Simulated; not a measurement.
# NbN (P-6m2): one cell, many starting occupations (series 2)

Task: map the metastable states of NbN (P-6m2) by varying the start. Cell and atoms stay fixed.

Program: an electronic-structure code. Level of theory: DFT r²SCAN without U, plane waves, PAW. These are calculated values, not measurements.

### Step 1. Starting point

It takes space group P-6m2 (No. 187, hexagonal). The conventional cell has a = 2.940 Å, b = 2.940 Å, c = 2.790 Å, α = 90.00°, β = 90.00°, γ = 120.00°. Nb (site symmetry -6m2) has 6 N at 2.20 Å as nearest neighbours. N (site symmetry -6m2) is surrounded by 6 Nb at 2.20 Å.

Structure file:

```xyz
2
Lattice="2.9400 0.0000 0.0000 -1.4700 2.5461 0.0000 0.0000 0.0000 2.7900" Properties=species:S:1:pos:R:3 pbc="T T T"
Nb    0.0000    0.0000    1.3950
N     1.4700    0.8487    0.0000
```

Magnetic order typed: ferromagnetic.

The runs: random orbitals: single harmonics, second filling; random orbitals: fully mixed, first filling; random orbitals: single harmonics, first filling; random orbitals: fully mixed, one electron fewer; random orbitals: drawn by pairs, first filling.

An earlier series on this cell reached its lowest free state from «from atoms, symmetry kept, no search», perhaps among other starts (it ended without moments).

### Step 2. Random orbitals: single harmonics, second filling

File input.yaml:

```yaml
crystal:
  lattice:
    - [2.93999649, 0.0, 0.0]
    - [-1.46999825, 2.54611165, 0.0]
    - [0.0, 0.0, 2.7899986]
  atoms:
    - { symbol: Nb, position: [0.0, 0.0, 0.5], spin: 0.3 }
    - { symbol: "N", position: [0.6666666667, 0.3333333333, 0.0] }
basis:
  ecutwfc: 500
  ecutrho_ratio: 4
kpoints:
  mp_grid: { grid: [7, 7, 7] }
hamiltonian:
  xc: r2scan
  hubbard:
    sites:
      - { site: 0, l: d, u_eff: 0.0, starting_ns: [{ spin: up, occupation_matrix: s0up }, { spin: down, occupation_matrix: s0down }] }
    occupation_matrices:
      s0up:
        matrix:
          - [0.02, 0.0, 0.0, 0.0, 0.0]
          - [0.0, 0.02, 0.0, 0.0, 0.0]
          - [0.0, 0.0, 0.02, 0.0, 0.0]
          - [0.0, 0.0, 0.0, 0.02, 0.0]
          - [0.0, 0.0, 0.0, 0.0, 0.97]
      s0down:
        matrix:
          - [0.02, 0.0, 0.0, 0.0, 0.0]
          - [0.0, 0.02, 0.0, 0.0, 0.0]
          - [0.0, 0.0, 0.97, 0.0, 0.0]
          - [0.0, 0.0, 0.0, 0.02, 0.0]
          - [0.0, 0.0, 0.0, 0.0, 0.02]
    ns_hold: { iters: 12 }
scf:
  occupations: { method: gaussian, width: 0.05 }
  lower_state_search: "off"
  max_iter: 150
output:
  forces: true
  stress: true
  eigenvalues: true
  populations: true
  hubbard: { sites: [{ site: 0, l: d }] }
magnetization:
  spin_polarized: true
```

The typed matrices put 0.97 on the chosen orbitals and 0.02 on the others, and are held for 12 cycles.

Launch:

```
$ dft run input.yaml --threads 2 --pin off --max-ram 3072MiB --backend cpu --events-out ev --progress --plain --runs-dir out
```

The program printed, cut to the lines that bear on the results:

```text
Warning: crystal.symmetry: narrowed to the stabiliser of the occupation matrices — unitary ops 12 → 4; lowered by the specified shell (site 0, l: d); largest admitted image defect 3.7e-9, smallest excluded 7.1e-1 — at a splitting's scale: the group the occupation matrices' own texture admits
Warning: RAYON_NUM_THREADS=2 ignored (pool sized by the plan → 2); use --threads N
Nb: projections on atomic orbitals take those of the free atom [Ar 3d10] 4s2 4p6 4d4 5s1, of charge +0.00 (hamiltonian.pseudopotentials.projection_atoms); the dataset's partial waves leave at most 4.9e-6 of an orbital's norm unspanned inside its sphere
N: projections on atomic orbitals take those of the free atom [He] 2s2 2p3, of charge +0.00 (hamiltonian.pseudopotentials.projection_atoms); the dataset's partial waves leave at most 9.3e-9 of an orbital's norm unspanned inside its sphere
[...]
Pseudopotentials: kind: paw
Pseudopotential: Nb, paw, valence charge 13, recommended cutoff 500 eV (meta_gga), Nb.paw
Pseudopotential: N, paw, valence charge 5, recommended cutoff 500 eV (meta_gga), N.paw
Functional definition: r2SCAN
[...]
Crystal: 2 atoms, lattice volume = 20.885 Å³
Basis set: ecut = 500 eV, 527 PW (Γ), exchange–correlation on 96×96×96 points (64 copies of the dense FFT grid, shifted against one another)
Bands: 14, of which v1, the nominal top of the filled ones, is band 9 counted from 1 (8 counted from 0)
Symmetry: 4 space group operations
k-points: 64 of 343 (time reversal used)
[...]
Starting moments: Σ|m| = 0.3 μB on 1 of 2 sites
[...]
SCF iter   1: F=—  HF=-4934.880823 eV  |F-HF|=—  |Δ(HF+E_count)|=         —  Δρ=1.25e-1 (↑1.22e-1 ↓1.25e-1)  dr2=1.23e1  dr2_τ=3.76e-1  dr2_m=5.26e-1  M=0.000 μB ∫|m|=1.107 μB  β_m=0.30  ethr=3.10e-3  ⟨swp⟩=5.3  Hψ=9196  notcnv=0
[...]
WARN: the starting moments were not kept: the SCF closed with an absolute magnetisation of 3.6e-6 μB, where they sum to 0.3 μB in size (1 site). That is at most 0.1 of that sum. Measured as dr2_m measures the in/out step, that magnetisation stands 3.4e-12 eV from none, at or under the [...]
WARN: hamiltonian.hubbard: on 2 of 2 specified blocks the occupation matrix of this SCF's result fails the test of the specified filling. At site 0 ↑ (sites count from 0 in the list of atoms of the cell that this SCF solves) the least filled combination of the orbitals specified full has [...]
Free energy (F): -4951.042644 eV
[...]
E sigma→0 (E₀):  -4951.042644 eV
Fermi energy:    20.049149 eV
[...]
--- Specified on-site occupations, and those of the state reported ---
  electrons in the specified blocks: 2.1000 specified, 3.9157 found
  site 0 (l=d) ↓: largest change of an orbital's occupation 0.6773; electrons 1.0500 specified, 1.9578 found; spectral distance 0.8369
  site 0 (l=d) ↑: largest change of an orbital's occupation 0.5382; electrons 1.0500 specified, 1.9578 found; spectral distance 0.8369
--- Forces (eV/Å), atoms counted from 1 ---
  atom   1  Nb    -0.00000000     0.00000010    -0.00000000
  atom   2  N     -0.00000000     0.00000047    -0.00000000
[...]
--- Stress (GPa, compression-positive) ---
        8.922504       0.000000       0.000000
        0.000000       8.922486      -0.000000
        0.000000      -0.000000      28.505607
  P = ⅓ Tr σ = 15.4502 GPa (154.502 kbar)
--- Band table (eV; the first three rows and the last of 128) ---
  k-point 0 ↑: bands = ["-37.4264", "-12.2820", "-12.1697", "-12.1697", "2.0098", "15.0780", "15.0780", "15.7716", "17.5043", "23.6147", "23.6147", "23.6872", "23.8174", "23.8174"]
[...]
Occupation matrices written to <dir>
--- Löwdin populations: 2 sites ---
  site symbol       q [e]    m [muB]
     0     Nb     12.2968    -0.0000
     1      N      5.6288     0.0000
  spilling = 0.004134 (of n_electrons = 18.000000)
--- Occupation matrices: 1 shell (run DFT+U table (all-electron-ortho-atomic); ε = 2.00e-2, provisional) ---
  Nb0 d_4D: site group D3h (-6m2)
  Nb0 d_4D up     Tr n = 1.9578  λ = 0.293 0.293 0.432 0.432 0.509  [2× xz 0.50 E''(1.00) | 2× x2-y2 0.50 E'(1.00) | z2 1.00 A1'(1.00)]
  Nb0 d_4D dn     Tr n = 1.9578  λ = 0.293 0.293 0.432 0.432 0.509  [2× xz 0.50 E''(1.00) | 2× x2-y2 0.50 E'(1.00) | z2 1.00 A1'(1.00)]
  specified occupation → Nb0 d_4D up: matrix, ‖Δ‖_F = 0.9203, Tr Δ = -0.9078, displaced = 0.9921, d_λ = 0.8369; orbital distance = 1.4142
  specified occupation → Nb0 d_4D dn: matrix, ‖Δ‖_F = 1.0542, Tr Δ = -0.9078, displaced = 1.1312, d_λ = 0.8369; orbital distance = 1.4142
  Tr n, λ and their labels are of the run-group-symmetrised matrices; stabiliser: 24 of 24 elements of G0×{1,Θ} (closed), max defect 2.1e-6 at τ = 4.2e-3
```

Wall time 24 s (2 threads of Arm Neoverse V1, shared host); peak memory 0.4 GiB.

It ends with no gap, pressure 15.5 GPa, no moment over 0.05 μB in any sphere, largest force component 0.00 eV/Å, 4 symmetry operations imposed. The program reports that the typed filling wasn't kept.

How the shells are filled (orbitals counted by the eigenvalues of the occupation matrices):

```csv
shell,channel,electrons,over 0.8,0.2 to 0.8,under 0.2
Nb 4d (atom 1),up,1.96,0,5,0
Nb 4d (atom 1),down,1.96,0,5,0
```

### Step 3. Random orbitals: fully mixed, first filling

Edit input.yaml of step 2 so:

```diff
@@ -6,3 +6,3 @@
   atoms:
-    - { symbol: Nb, position: [0.0, 0.0, 0.5], spin: 0.3 }
+    - { symbol: Nb, position: [0.0, 0.0, 0.5], spin: 2.0 }
     - { symbol: "N", position: [0.6666666667, 0.3333333333, 0.0] }
@@ -21,7 +21,7 @@
         matrix:
-          - [0.02, 0.0, 0.0, 0.0, 0.0]
-          - [0.0, 0.02, 0.0, 0.0, 0.0]
-          - [0.0, 0.0, 0.02, 0.0, 0.0]
-          - [0.0, 0.0, 0.0, 0.02, 0.0]
-          - [0.0, 0.0, 0.0, 0.0, 0.97]
+          - [0.50204, 0.40763, 0.09428, -0.17301, -0.1435]
+          - [0.40763, 0.59224, -0.19153, 0.10838, 0.0397]
+          - [0.09428, -0.19153, 0.36183, -0.33748, -0.22006]
+          - [-0.17301, 0.10838, -0.33748, 0.36718, 0.23177]
+          - [-0.1435, 0.0397, -0.22006, 0.23177, 0.17671]
       s0down:
@@ -30,3 +30,3 @@
           - [0.0, 0.02, 0.0, 0.0, 0.0]
-          - [0.0, 0.0, 0.97, 0.0, 0.0]
+          - [0.0, 0.0, 0.02, 0.0, 0.0]
           - [0.0, 0.0, 0.0, 0.02, 0.0]
```

The typed matrices are held for 12 cycles.

Launch:

```
$ dft run input.yaml --threads 2 --pin off --max-ram 3072MiB --backend cpu --events-out ev --progress --plain --runs-dir out
```

The program printed, cut to the lines that bear on the results:

```text
Warning: crystal.symmetry: narrowed to the stabiliser of the occupation matrices — unitary ops 12 → 1; lowered by the specified shell (site 0, l: d); largest admitted image defect 2.2e-16, smallest excluded 4.6e-1 — at a splitting's scale: the group the occupation matrices' own texture admits
Warning: RAYON_NUM_THREADS=2 ignored (pool sized by the plan → 2); use --threads N
Nb: projections on atomic orbitals take those of the free atom [Ar 3d10] 4s2 4p6 4d4 5s1, of charge +0.00 (hamiltonian.pseudopotentials.projection_atoms); the dataset's partial waves leave at most 4.9e-6 of an orbital's norm unspanned inside its sphere
N: projections on atomic orbitals take those of the free atom [He] 2s2 2p3, of charge +0.00 (hamiltonian.pseudopotentials.projection_atoms); the dataset's partial waves leave at most 9.3e-9 of an orbital's norm unspanned inside its sphere
[...]
Pseudopotentials: kind: paw
Pseudopotential: Nb, paw, valence charge 13, recommended cutoff 500 eV (meta_gga), Nb.paw
Pseudopotential: N, paw, valence charge 5, recommended cutoff 500 eV (meta_gga), N.paw
Functional definition: r2SCAN
[...]
Crystal: 2 atoms, lattice volume = 20.885 Å³
Basis set: ecut = 500 eV, 527 PW (Γ), exchange–correlation on 96×96×96 points (64 copies of the dense FFT grid, shifted against one another)
[...]
WARN: the starting moments were not kept: the SCF closed with an absolute magnetisation of 2.6e-6 μB, where they sum to 2 μB in size (1 site). That is at most 0.1 of that sum. Measured as dr2_m measures the in/out step, that magnetisation stands 1.9e-12 eV from none, at or under the [...]
WARN: hamiltonian.hubbard: on 2 of 2 specified blocks the occupation matrix of this SCF's result fails the test of the specified filling. At site 0 ↑ (sites count from 0 in the list of atoms of the cell that this SCF solves) the least filled combination of the orbitals specified full has [...]
  atom   2  N      0.00000008     0.00000020    -0.00000008
[...]
--- Stress (GPa, compression-positive) ---
        8.922499      -0.000000       0.000002
       -0.000000       8.922496       0.000003
        0.000002       0.000003      28.505595
  P = ⅓ Tr σ = 15.4502 GPa (154.502 kbar)
--- Band table (eV; the first three rows and the last of 344) ---
  k-point 0 ↑: bands = ["-37.4264", "-12.2820", "-12.1697", "-12.1697", "2.0098", "15.0780", "15.0780", "15.7716", "17.5043", "23.6147", "23.6147", "23.6872", "23.8174", "23.8174"]
[...]
Occupation matrices written to <dir>
--- Löwdin populations: 2 sites ---
  site symbol       q [e]    m [muB]
     0     Nb     12.2968     0.0000
     1      N      5.6288    -0.0000
  spilling = 0.004134 (of n_electrons = 18.000000)
--- Occupation matrices: 1 shell (run DFT+U table (all-electron-ortho-atomic); ε = 2.00e-2, provisional) ---
  Nb0 d_4D: site group D3h (-6m2)
  Nb0 d_4D up     Tr n = 1.9578  λ = 0.293 0.293 0.432 0.432 0.509  [2× xz 0.50 E''(1.00) | 2× x2-y2 0.50 E'(1.00) | z2 1.00 A1'(1.00)]
  Nb0 d_4D dn     Tr n = 1.9578  λ = 0.293 0.293 0.432 0.432 0.509  [2× xz 0.50 E''(1.00) | 2× x2-y2 0.50 E'(1.00) | z2 1.00 A1'(1.00)]
  specified occupation → Nb0 d_4D up: matrix, ‖Δ‖_F = 1.0710, Tr Δ = +0.0422, displaced = 1.1639, d_λ = 0.9059; orbital distance = 1.3981
  specified occupation → Nb0 d_4D dn: matrix, ‖Δ‖_F = 0.8526, Tr Δ = -1.8578, displaced = 0.9289, d_λ = 0.8526; orbital distance = 0.0000
  Tr n, λ and their labels are of the run-group-symmetrised matrices; stabiliser: 24 of 24 elements of G0×{1,Θ} (closed), max defect 2.1e-6 at τ = 4.2e-3
```

Run time: 61 s. Hardware: 2 threads of Arm Neoverse V1, shared host; peak memory 0.5 GiB.

It ends with no gap, pressure 15.5 GPa, no moment over 0.05 μB in any sphere, largest force component 0.00 eV/Å, 1 symmetry operation imposed. The program reports that the typed filling wasn't kept.

The shells' filling, with natural orbitals sorted by occupation:

```
         shell  channel  electrons  over 0.8  0.2 to 0.8  under 0.2
Nb 4d (atom 1)       up       1.96         0           5          0
Nb 4d (atom 1)     down       1.96         0           5          0
```

### Step 4. Random orbitals: single harmonics, first filling

Edit input.yaml of step 3 so:

```diff
@@ -21,7 +21,7 @@
         matrix:
-          - [0.50204, 0.40763, 0.09428, -0.17301, -0.1435]
-          - [0.40763, 0.59224, -0.19153, 0.10838, 0.0397]
-          - [0.09428, -0.19153, 0.36183, -0.33748, -0.22006]
-          - [-0.17301, 0.10838, -0.33748, 0.36718, 0.23177]
-          - [-0.1435, 0.0397, -0.22006, 0.23177, 0.17671]
+          - [0.02, 0.0, 0.0, 0.0, 0.0]
+          - [0.0, 0.97, 0.0, 0.0, 0.0]
+          - [0.0, 0.0, 0.02, 0.0, 0.0]
+          - [0.0, 0.0, 0.0, 0.02, 0.0]
+          - [0.0, 0.0, 0.0, 0.0, 0.97]
       s0down:
```

The typed matrices put 0.97 on the chosen orbitals and 0.02 on the others, and are held for 12 cycles.

Launch:

```
$ dft run input.yaml --threads 2 --pin off --max-ram 3072MiB --backend cpu --events-out ev --progress --plain --runs-dir out
```

The program printed, cut to the lines that bear on the results:

```text
Warning: crystal.symmetry: narrowed to the stabiliser of the occupation matrices — unitary ops 12 → 4; lowered by the specified shell (site 0, l: d); largest admitted image defect 3.7e-9, smallest excluded 7.1e-1 — at a splitting's scale: the group the occupation matrices' own texture admits
Warning: RAYON_NUM_THREADS=2 ignored (pool sized by the plan → 2); use --threads N
Nb: projections on atomic orbitals take those of the free atom [Ar 3d10] 4s2 4p6 4d4 5s1, of charge +0.00 (hamiltonian.pseudopotentials.projection_atoms); the dataset's partial waves leave at most 4.9e-6 of an orbital's norm unspanned inside its sphere
N: projections on atomic orbitals take those of the free atom [He] 2s2 2p3, of charge +0.00 (hamiltonian.pseudopotentials.projection_atoms); the dataset's partial waves leave at most 9.3e-9 of an orbital's norm unspanned inside its sphere
[...]
Pseudopotentials: kind: paw
Pseudopotential: Nb, paw, valence charge 13, recommended cutoff 500 eV (meta_gga), Nb.paw
Pseudopotential: N, paw, valence charge 5, recommended cutoff 500 eV (meta_gga), N.paw
Functional definition: r2SCAN
[...]
Crystal: 2 atoms, lattice volume = 20.885 Å³
Basis set: ecut = 500 eV, 527 PW (Γ), exchange–correlation on 96×96×96 points (64 copies of the dense FFT grid, shifted against one another)
[...]
WARN: the starting moments were not kept: the SCF closed with an absolute magnetisation of 1.9e-6 μB, where they sum to 2 μB in size (1 site). That is at most 0.1 of that sum. Measured as dr2_m measures the in/out step, that magnetisation stands 1.1e-12 eV from none, at or under the [...]
WARN: hamiltonian.hubbard: on 2 of 2 specified blocks the occupation matrix of this SCF's result fails the test of the specified filling. At site 0 ↑ (sites count from 0 in the list of atoms of the cell that this SCF solves) the least filled combination of the orbitals specified full has [...]
  atom   2  N     -0.00000000     0.00000034    -0.00000000
[...]
--- Stress (GPa, compression-positive) ---
        8.922503       0.000000       0.000000
        0.000000       8.922499      -0.000000
        0.000000      -0.000000      28.505598
  P = ⅓ Tr σ = 15.4502 GPa (154.502 kbar)
--- Band table (eV; the first three rows and the last of 128) ---
  k-point 0 ↑: bands = ["-37.4264", "-12.2820", "-12.1697", "-12.1697", "2.0098", "15.0780", "15.0780", "15.7716", "17.5043", "23.6147", "23.6147", "23.6872", "23.8174", "23.8174"]
[...]
Occupation matrices written to <dir>
--- Löwdin populations: 2 sites ---
  site symbol       q [e]    m [muB]
     0     Nb     12.2968     0.0000
     1      N      5.6288    -0.0000
  spilling = 0.004134 (of n_electrons = 18.000000)
--- Occupation matrices: 1 shell (run DFT+U table (all-electron-ortho-atomic); ε = 2.00e-2, provisional) ---
  Nb0 d_4D: site group D3h (-6m2)
  Nb0 d_4D up     Tr n = 1.9578  λ = 0.293 0.293 0.432 0.432 0.509  [2× xz 0.50 E''(1.00) | 2× x2-y2 0.50 E'(1.00) | z2 1.00 A1'(1.00)]
  Nb0 d_4D dn     Tr n = 1.9578  λ = 0.293 0.293 0.432 0.432 0.509  [2× xz 0.50 E''(1.00) | 2× x2-y2 0.50 E'(1.00) | z2 1.00 A1'(1.00)]
  specified occupation → Nb0 d_4D up: matrix, ‖Δ‖_F = 1.1097, Tr Δ = +0.0422, displaced = 1.1945, d_λ = 0.9059; orbital distance = 1.5811
  specified occupation → Nb0 d_4D dn: matrix, ‖Δ‖_F = 0.8526, Tr Δ = -1.8578, displaced = 0.9289, d_λ = 0.8526; orbital distance = 0.0000
  Tr n, λ and their labels are of the run-group-symmetrised matrices; stabiliser: 24 of 24 elements of G0×{1,Θ} (closed), max defect 1.5e-6 at τ = 4.2e-3
```

It took 25 s on 2 threads of Arm Neoverse V1, shared host; peak memory 0.4 GiB.

Result: no gap, pressure 15.5 GPa, no moment over 0.05 μB in any sphere, largest force component 0.00 eV/Å, 4 symmetry operations imposed. The program reports that the typed filling wasn't kept.

The shells' filling, with natural orbitals sorted by occupation:

| shell | channel | electrons | over 0.8 | 0.2 to 0.8 | under 0.2 |
| --- | --- | --- | --- | --- | --- |
| Nb 4d (atom 1) | up | 1.96 | 0 | 5 | 0 |
| Nb 4d (atom 1) | down | 1.96 | 0 | 5 | 0 |

[end of part 1 of 2]
